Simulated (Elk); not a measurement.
# Turning relativity up and down in LaHg₂

```
CELL_PARAMETERS angstrom
4.95800 0.00000 0.00000
-2.47900 4.29375 0.00000
0.00000 0.00000 3.64000
ATOMIC_POSITIONS crystal
La 0.00000 0.00000 0.00000
Hg 0.33333 0.66667 0.50000
Hg 0.66667 0.33333 0.50000
```

The cell is entry 1523851 of the Crystallography Open Database, unrelaxed.

Level of theory: DFT with PBE, with spin–orbit coupling, in Elk 11.2.3 (with local patches); a Γ-centred 7×7×9 k mesh, Fermi–Dirac smearing of 0.054 eV, R·Kmax = 7.5, lmax = 8, sphere radii La 2.56, Hg 2.56 bohr, no spin polarisation. all-electron APW+lo with Dirac cores.

Elk adds spin–orbit coupling in a second variation, which leaves splittings of heavy p states low (gaps of thallium halides came out 0.2 eV above those of Dirac's equation). Elk's basis wasn't converged run by run.

The speed of light is multiplied by the factor in the first column at a fixed cell: 100 is the non-relativistic limit, and factors under 1 make relativity stronger than in nature. Core levels are depths below the Fermi level (valence top where gapped).

```
c/c0  Hg 5s (eV)  Hg 4p splitting (eV)  sphere electrons − Z, Hg
0.75       150.0                243.92                         ?
 0.8       138.4                     ?                    -1.417
   1       115.7                104.21                    -1.548
   3        92.1                  9.08                    -1.672
 100        89.9                  0.01                    -1.683
```

What belongs in the row "0.8", column "Hg 4p splitting (eV)"?

196.97.

Fill in "sphere electrons − Z, Hg" for the row "0.75".

-1.362.

How does the Hg 4p splitting scale with c?

From c/c0 = 0.75 to 3 it falls from 243.92 to 9.08 eV, a power of c^-2.37. First-order theory gives c^−2; the excess comes from higher orders in (Z/c)², which pull the p1/2 state in.

Cost: 5 timed runs behind this (inputs of 3 atoms) took 3.9 to 6.4 min of wall time each (median 4.1 min), on one thread of Arm Neoverse V1. Launch command: `OMP_NUM_THREADS=1 elk`. The hosts were shared with other jobs.
